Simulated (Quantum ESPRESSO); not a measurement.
# TaS2 in Quantum ESPRESSO: further runs, part 3 of 4

Quantum ESPRESSO 7.5. Earlier steps stand in the parts before.

## 5. Work function, PBE

File pw.in:

```
&CONTROL
  calculation = 'scf'
  prefix = 'pwscf'
  outdir = './tmp'
  pseudo_dir = './pseudo'
  tprnfor = .true.
  disk_io = 'low'
/
&SYSTEM
  ibrav = 0
  celldm(1) = 8
  nat = 6
  ntyp = 2
  ecutwfc = 58
  nbnd = 34
  occupations = 'smearing'
  smearing = 'mv'
  degauss = 0.00734986
/
&ELECTRONS
  conv_thr = 6d-09
  electron_maxstep = 150
  mixing_beta = 0.3
  mixing_mode = 'local-TF'
/
ATOMIC_SPECIES
S     32.0600 S.upf
Ta   180.9479 Ta.upf
CELL_PARAMETERS alat
  0.7913233156121   0.0000000000000   0.0000000000000
 -0.3956616578002   0.6853060939236   0.0000000000000
  0.0000000000000   0.0000000000000   5.6195730631059
ATOMIC_POSITIONS crystal
S      0.6666666667    0.3333333334    0.3152585120
Ta     0.0000000000    0.0000000000    0.3768390080
S      0.3333333333    0.6666666666    0.4384195040
S      0.6666666667    0.3333333334    0.5615804960
Ta     0.0000000000    0.0000000000    0.6231609920
S      0.3333333333    0.6666666666    0.6847414880
K_POINTS automatic
9 9 1 0 0 0
```

File pp_density.in:

```
&INPUTPP
  prefix = 'pwscf'
  outdir = './tmp'
  filplot = 'density.dat'
  plot_num = 0
/
&PLOT
  nfile = 1
  filepp(1) = 'density.dat'
  iflag = 3
  output_format = 6
  fileout = 'density.cube'
/
```

File pp_potential.in:

```
&INPUTPP
  prefix = 'pwscf'
  outdir = './tmp'
  filplot = 'potential.dat'
  plot_num = 11
/
&PLOT
  nfile = 1
  filepp(1) = 'potential.dat'
  iflag = 3
  output_format = 6
  fileout = 'potential.cube'
/
```

File pp_elf.in:

```
&INPUTPP
  prefix = 'pwscf'
  outdir = './tmp'
  filplot = 'elf.dat'
  plot_num = 8
/
&PLOT
  nfile = 1
  filepp(1) = 'elf.dat'
  iflag = 3
  output_format = 6
  fileout = 'elf.cube'
/
```

Potentials or basis: PseudoDojo 0.4.1 SR PBE standard.

On the command line:

```console
$ OMP_NUM_THREADS=1 mpirun -n 2 pw.x -nk 2 -in pw.in > pw.out
$ OMP_NUM_THREADS=1 mpirun -n 1 pp.x -in pp_density.in > pp_density.out
$ OMP_NUM_THREADS=1 mpirun -n 1 pp.x -in pp_potential.in > pp_potential.out
$ OMP_NUM_THREADS=1 mpirun -n 1 pp.x -in pp_elf.in > pp_elf.out
```

pw.out:

```text
This program is part of the open-source Quantum ESPRESSO suite
     for quantum simulation of materials; please cite
         "P. Giannozzi et al., J. Phys.:Condens. Matter 21 395502 (2009);
         "P. Giannozzi et al., J. Phys.:Condens. Matter 29 465901 (2017);
         "P. Giannozzi et al., J. Chem. Phys. 152 154105 (2020);
     in publications or presentations arising from this work. More details at

     Message from routine setup:
     using ibrav=0 with symmetry is DISCOURAGED, use correct ibrav instead

     K-points division:     npool     =       2
     Subspace diagonalization in iterative solution of the eigenvalue problem:
     a serial algorithm will be used

     G-vector sticks info
     --------------------
     sticks:   dense  smooth     PW     G-vecs:    dense   smooth      PW
     Sum         649     649    199                93253    93253   14969

     Using Slab Decomposition

     bravais-lattice index     =            0
     lattice parameter (alat)  =       8.0000  a.u.
     unit-cell volume          =    1560.3134 (a.u.)^3
     number of atoms/cell      =            6
     number of atomic types    =            2
     number of electrons       =        50.00
     number of Kohn-Sham states=           34
     kinetic-energy cutoff     =      58.0000  Ry
     charge density cutoff     =     232.0000  Ry
     scf convergence threshold =      6.0E-09
     mixing beta               =       0.3000
     number of iterations used =            8  local-TF  mixing
     Exchange-correlation= PBE
                           (   1   4   3   4   0   0   0)

     celldm(1)=   8.000000  celldm(2)=   0.000000  celldm(3)=   0.000000
     celldm(4)=   0.000000  celldm(5)=   0.000000  celldm(6)=   0.000000

     crystal axes: (cart. coord. in units of alat)
               a(1) = (   0.791323   0.000000   0.000000 )
               a(2) = (  -0.395662   0.685306   0.000000 )
               a(3) = (   0.000000   0.000000   5.619573 )

     reciprocal axes: (cart. coord. in units 2 pi/alat)
               b(1) = (  1.263706  0.729601 -0.000000 )
               b(2) = (  0.000000  1.459202  0.000000 )
               b(3) = (  0.000000 -0.000000  0.177949 )

     PseudoPot. # 1 for S  read from file:
     S.upf
     Pseudo is Norm-conserving + core correction, Zval =  6.0
     Generated using ONCVPSP code by D. R. Hamann
     Using radial grid of 1146 points,  6 beta functions with:
                l(1) =   0
[... 34 lines left out ...]
         6        S      tau(   6) = (   0.0000000   0.4568707   3.8479548  )

     number of k points=    12  Marzari-Vanderbilt smearing, width (Ry)=  0.0073
                       cart. coord. in units 2pi/alat
        k(    1) = (   0.0000000   0.0000000   0.0000000), wk =   0.0246914
        k(    2) = (   0.0000000   0.1621336   0.0000000), wk =   0.1481481
        k(    3) = (   0.0000000   0.3242671   0.0000000), wk =   0.1481481
        k(    4) = (   0.0000000   0.4864007   0.0000000), wk =   0.1481481
        k(    5) = (   0.0000000   0.6485342   0.0000000), wk =   0.1481481
        k(    6) = (   0.1404118   0.2432003   0.0000000), wk =   0.1481481
        k(    7) = (   0.1404118   0.4053339   0.0000000), wk =   0.2962963
        k(    8) = (   0.1404118   0.5674674   0.0000000), wk =   0.2962963
        k(    9) = (   0.1404118   0.7296010   0.0000000), wk =   0.1481481
        k(   10) = (   0.2808235   0.4864007   0.0000000), wk =   0.1481481
        k(   11) = (   0.2808235   0.6485342   0.0000000), wk =   0.2962963
        k(   12) = (   0.4212353   0.7296010   0.0000000), wk =   0.0493827

     Dense  grid:    93253 G-vectors     FFT dimensions: (  32,  32, 225)

     Initial potential from superposition of free atoms

     starting charge      49.9980, renormalised to      50.0000

     negative rho (up, down):  3.434E-05 0.000E+00
     Starting wfcs are   36 randomized atomic wfcs

     Self-consistent Calculation

     iteration #  1     ecut=    58.00 Ry     beta= 0.30
     Davidson diagonalization with overlap
     ethr =  1.00E-02,  avg # of iterations =  4.4

     Threshold (ethr) on eigenvalues was too large:
     Diagonalizing with lowered threshold

     Davidson diagonalization with overlap
     ethr =  5.18E-04,  avg # of iterations =  3.0

     total energy              =    -349.18407459 Ry
     estimated scf accuracy    <       0.27668146 Ry
[... 126 lines left out ...]
     iteration # 17     ecut=    58.00 Ry     beta= 0.30
     Davidson diagonalization with overlap
     ethr =  2.81E-11,  avg # of iterations =  2.2

     End of self-consistent calculation

          k = 0.0000 0.0000 0.0000 ( 11647 PWs)   bands (ev):

   -66.1319 -66.1319 -32.6064 -32.6064 -32.5697 -32.5697 -32.5697 -32.5697
   -12.4133 -12.2748 -10.7475 -10.5066  -4.0189  -3.3901  -1.5889  -1.5889
    -1.5744  -1.5744  -0.3941   0.6656   1.7752   1.7752   1.8437   1.8437
     2.6790   2.6790   2.6934   2.6934   3.1486   3.6723   6.8782   6.8782
     7.0871   7.0871
[... 83 lines left out ...]
   -66.1171 -66.1171 -32.7793 -32.7793 -32.7792 -32.7792 -32.5391 -32.5390
   -10.3196 -10.3196 -10.2643 -10.2643  -3.0494  -2.8929  -2.8929  -2.8826
    -2.7914  -2.7914  -1.0651  -1.0651  -0.9426  -0.9243  -0.9243  -0.6519
     3.8621   3.9041   4.3005   4.3005   4.6391   4.6391   7.0349   7.0349
     7.4903   7.4903

     the Fermi energy is     2.6508 ev

!    total energy              =    -349.14732744 Ry
     estimated scf accuracy    <          1.7E-09 Ry
     smearing contrib. (-TS)   =      -0.00018954 Ry
     internal energy E=F+TS    =    -349.14713790 Ry

     The total energy is F=E-TS. E is the sum of the following terms:
     one-electron contribution =   -2111.55255741 Ry
     hartree contribution      =    1060.07288519 Ry
     xc contribution           =     -84.85216156 Ry
     ewald contribution        =     787.18469587 Ry

     convergence has been achieved in  17 iterations

     Forces acting on atoms (cartesian axes, Ry/au):

     atom    1 type  1   force =     0.00000000    0.00000000   -0.05315423
     atom    2 type  2   force =     0.00000000    0.00000000    0.00044828
     atom    3 type  1   force =    -0.00000000   -0.00000000    0.04757686
     atom    4 type  1   force =     0.00000000   -0.00000000   -0.04757686
     atom    5 type  2   force =    -0.00000000   -0.00000000   -0.00044828
     atom    6 type  1   force =     0.00000000    0.00000000    0.05315423

     Total force =     0.100887     Total SCF correction =     0.000182

=------------------------------------------------------------------------------=
   JOB DONE.
=------------------------------------------------------------------------------=
```

pp_potential.out:

```text
This program is part of the open-source Quantum ESPRESSO suite
     for quantum simulation of materials; please cite
         "P. Giannozzi et al., J. Phys.:Condens. Matter 21 395502 (2009);
         "P. Giannozzi et al., J. Phys.:Condens. Matter 29 465901 (2017);
         "P. Giannozzi et al., J. Chem. Phys. 152 154105 (2020);
     in publications or presentations arising from this work. More details at

     IMPORTANT: XC functional enforced from input :
     Exchange-correlation= PBE
                           (   1   4   3   4   0   0   0)
     Any further DFT definition will be discarded
     Please, verify this is what you really want

     G-vector sticks info
     --------------------
     sticks:   dense  smooth     PW     G-vecs:    dense   smooth      PW
     Sum         649     649    199                93253    93253   14969

     Using Slab Decomposition

     Calling punch_plot, plot_num =  11
     Writing data to file  potential.dat
     Reading data from file  potential.dat

     Writing data to be plotted to file potential.cube
     Plot Type: 3D                     Output format: Gaussian cube

=------------------------------------------------------------------------------=
   JOB DONE.
=------------------------------------------------------------------------------=
```

Wall time 84 s (2 MPI ranks of Arm Neoverse V1, shared host); peak memory 0.44 GiB.

Results:

- Free energy: -4750.3914 eV
- Largest force: 1.367 eV/Å
- Band gap on the k mesh: none (metal or under the smearing width)
- Work function of the upper face: 5.09 eV
- Work function of the lower face: 5.09 eV

Forces on the atoms (eV/Å):
```
S    0.000  0.000 -1.367
Ta   0.000  0.000  0.012
S    0.000  0.000  1.223
S    0.000  0.000 -1.223
Ta   0.000  0.000 -0.012
S    0.000  0.000  1.367
```

Spin-orbit coupling is left out, which matters for the levels of Ta.

## 6. Work function, PBE

pw.in: that of step 5 with these lines changed.

```diff
@@ -17,3 +17,3 @@
   smearing = 'mv'
-  degauss = 0.00734986
+  degauss = 0.01469973
 /
```

pp_density.in is that of step 5.

pp_potential.in is that of step 5.

pp_elf.in is that of step 5.

Potentials or basis: PseudoDojo 0.4.1 SR PBE standard.

On the command line:

```console
$ OMP_NUM_THREADS=1 mpirun -n 2 pw.x -nk 2 -in pw.in > pw.out
$ OMP_NUM_THREADS=1 mpirun -n 1 pp.x -in pp_density.in > pp_density.out
$ OMP_NUM_THREADS=1 mpirun -n 1 pp.x -in pp_potential.in > pp_potential.out
$ OMP_NUM_THREADS=1 mpirun -n 1 pp.x -in pp_elf.in > pp_elf.out
```

pw.out:

```text
This program is part of the open-source Quantum ESPRESSO suite
     for quantum simulation of materials; please cite
         "P. Giannozzi et al., J. Phys.:Condens. Matter 21 395502 (2009);
         "P. Giannozzi et al., J. Phys.:Condens. Matter 29 465901 (2017);
         "P. Giannozzi et al., J. Chem. Phys. 152 154105 (2020);
     in publications or presentations arising from this work. More details at

     Message from routine setup:
     using ibrav=0 with symmetry is DISCOURAGED, use correct ibrav instead

     K-points division:     npool     =       2
     Subspace diagonalization in iterative solution of the eigenvalue problem:
     a serial algorithm will be used

     G-vector sticks info
     --------------------
     sticks:   dense  smooth     PW     G-vecs:    dense   smooth      PW
     Sum         649     649    199                93253    93253   14969

     Using Slab Decomposition

     bravais-lattice index     =            0
     lattice parameter (alat)  =       8.0000  a.u.
     unit-cell volume          =    1560.3134 (a.u.)^3
     number of atoms/cell      =            6
     number of atomic types    =            2
     number of electrons       =        50.00
     number of Kohn-Sham states=           34
     kinetic-energy cutoff     =      58.0000  Ry
     charge density cutoff     =     232.0000  Ry
     scf convergence threshold =      6.0E-09
     mixing beta               =       0.3000
     number of iterations used =            8  local-TF  mixing
     Exchange-correlation= PBE
                           (   1   4   3   4   0   0   0)

     celldm(1)=   8.000000  celldm(2)=   0.000000  celldm(3)=   0.000000
     celldm(4)=   0.000000  celldm(5)=   0.000000  celldm(6)=   0.000000

     crystal axes: (cart. coord. in units of alat)
               a(1) = (   0.791323   0.000000   0.000000 )
               a(2) = (  -0.395662   0.685306   0.000000 )
               a(3) = (   0.000000   0.000000   5.619573 )

     reciprocal axes: (cart. coord. in units 2 pi/alat)
               b(1) = (  1.263706  0.729601 -0.000000 )
               b(2) = (  0.000000  1.459202  0.000000 )
               b(3) = (  0.000000 -0.000000  0.177949 )

     PseudoPot. # 1 for S  read from file:
     S.upf
     Pseudo is Norm-conserving + core correction, Zval =  6.0
     Generated using ONCVPSP code by D. R. Hamann
     Using radial grid of 1146 points,  6 beta functions with:
                l(1) =   0
[... 34 lines left out ...]
         6        S      tau(   6) = (   0.0000000   0.4568707   3.8479548  )

     number of k points=    12  Marzari-Vanderbilt smearing, width (Ry)=  0.0147
                       cart. coord. in units 2pi/alat
        k(    1) = (   0.0000000   0.0000000   0.0000000), wk =   0.0246914
        k(    2) = (   0.0000000   0.1621336   0.0000000), wk =   0.1481481
        k(    3) = (   0.0000000   0.3242671   0.0000000), wk =   0.1481481
        k(    4) = (   0.0000000   0.4864007   0.0000000), wk =   0.1481481
        k(    5) = (   0.0000000   0.6485342   0.0000000), wk =   0.1481481
        k(    6) = (   0.1404118   0.2432003   0.0000000), wk =   0.1481481
        k(    7) = (   0.1404118   0.4053339   0.0000000), wk =   0.2962963
        k(    8) = (   0.1404118   0.5674674   0.0000000), wk =   0.2962963
        k(    9) = (   0.1404118   0.7296010   0.0000000), wk =   0.1481481
        k(   10) = (   0.2808235   0.4864007   0.0000000), wk =   0.1481481
        k(   11) = (   0.2808235   0.6485342   0.0000000), wk =   0.2962963
        k(   12) = (   0.4212353   0.7296010   0.0000000), wk =   0.0493827

     Dense  grid:    93253 G-vectors     FFT dimensions: (  32,  32, 225)

     Initial potential from superposition of free atoms

     starting charge      49.9980, renormalised to      50.0000

     negative rho (up, down):  3.434E-05 0.000E+00
     Starting wfcs are   36 randomized atomic wfcs

     Self-consistent Calculation

     iteration #  1     ecut=    58.00 Ry     beta= 0.30
     Davidson diagonalization with overlap
     ethr =  1.00E-02,  avg # of iterations =  4.4

     Threshold (ethr) on eigenvalues was too large:
     Diagonalizing with lowered threshold

     Davidson diagonalization with overlap
     ethr =  5.15E-04,  avg # of iterations =  3.4

     total energy              =    -349.18418793 Ry
     estimated scf accuracy    <       0.27528336 Ry
[... 108 lines left out ...]
     iteration # 15     ecut=    58.00 Ry     beta= 0.30
     Davidson diagonalization with overlap
     ethr =  5.12E-11,  avg # of iterations =  1.9

     End of self-consistent calculation

          k = 0.0000 0.0000 0.0000 ( 11647 PWs)   bands (ev):

   -66.1216 -66.1216 -32.5969 -32.5969 -32.5600 -32.5600 -32.5600 -32.5600
   -12.4123 -12.2735 -10.7473 -10.5063  -4.0184  -3.3888  -1.5851  -1.5851
    -1.5706  -1.5706  -0.3949   0.6648   1.7758   1.7758   1.8444   1.8444
     2.6852   2.6852   2.6996   2.6996   3.1528   3.6758   6.8807   6.8807
     7.0898   7.0898
[... 83 lines left out ...]
   -66.1068 -66.1068 -32.7697 -32.7697 -32.7697 -32.7697 -32.5295 -32.5295
   -10.3202 -10.3202 -10.2627 -10.2627  -3.0474  -2.8914  -2.8914  -2.8802
    -2.7880  -2.7880  -1.0652  -1.0652  -0.9416  -0.9237  -0.9237  -0.6508
     3.8685   3.9108   4.3048   4.3048   4.6436   4.6436   7.0390   7.0390
     7.4944   7.4944

     the Fermi energy is     2.6665 ev

!    total energy              =    -349.14760669 Ry
     estimated scf accuracy    <          5.5E-09 Ry
     smearing contrib. (-TS)   =      -0.00064072 Ry
     internal energy E=F+TS    =    -349.14696596 Ry

     The total energy is F=E-TS. E is the sum of the following terms:
     one-electron contribution =   -2111.56739224 Ry
     hartree contribution      =    1060.08817907 Ry
     xc contribution           =     -84.85244867 Ry
     ewald contribution        =     787.18469587 Ry

     convergence has been achieved in  15 iterations

     Forces acting on atoms (cartesian axes, Ry/au):

     atom    1 type  1   force =     0.00000000    0.00000000   -0.05256111
     atom    2 type  2   force =     0.00000000    0.00000000    0.00079616
     atom    3 type  1   force =     0.00000000   -0.00000000    0.04682014
     atom    4 type  1   force =     0.00000000   -0.00000000   -0.04682014
     atom    5 type  2   force =     0.00000000    0.00000000   -0.00079616
     atom    6 type  1   force =     0.00000000   -0.00000000    0.05256111

     Total force =     0.099553     Total SCF correction =     0.000280

=------------------------------------------------------------------------------=
   JOB DONE.
=------------------------------------------------------------------------------=
```

pp_potential.out:

```text
This program is part of the open-source Quantum ESPRESSO suite
     for quantum simulation of materials; please cite
         "P. Giannozzi et al., J. Phys.:Condens. Matter 21 395502 (2009);
         "P. Giannozzi et al., J. Phys.:Condens. Matter 29 465901 (2017);
         "P. Giannozzi et al., J. Chem. Phys. 152 154105 (2020);
     in publications or presentations arising from this work. More details at

     IMPORTANT: XC functional enforced from input :
     Exchange-correlation= PBE
                           (   1   4   3   4   0   0   0)
     Any further DFT definition will be discarded
     Please, verify this is what you really want

     G-vector sticks info
     --------------------
     sticks:   dense  smooth     PW     G-vecs:    dense   smooth      PW
     Sum         649     649    199                93253    93253   14969

     Using Slab Decomposition

     Calling punch_plot, plot_num =  11
     Writing data to file  potential.dat
     Reading data from file  potential.dat

     Writing data to be plotted to file potential.cube
     Plot Type: 3D                     Output format: Gaussian cube

=------------------------------------------------------------------------------=
   JOB DONE.
=------------------------------------------------------------------------------=
```

Run time: 75 s. Hardware: 2 MPI ranks of Arm Neoverse V1, shared host; peak memory 0.44 GiB.

What came out:

```yaml
Free_energy: -4750.3952 eV
Largest_force: 1.351 eV/Å
Band_gap_on_the_k_mesh: none (metal or under the smearing width)
Work_function_of_the_upper_face: 5.08 eV
Work_function_of_the_lower_face: 5.08 eV
```

Forces in eV/Å, atoms in the order of the input:
```
S    0.000  0.000 -1.351
Ta   0.000  0.000  0.020
S    0.000  0.000  1.204
S    0.000  0.000 -1.204
Ta   0.000  0.000 -0.020
S    0.000  0.000  1.351
```

The run has no spin-orbit coupling, so splittings on Ta are missing.

(Continued in part 4 of 4.)
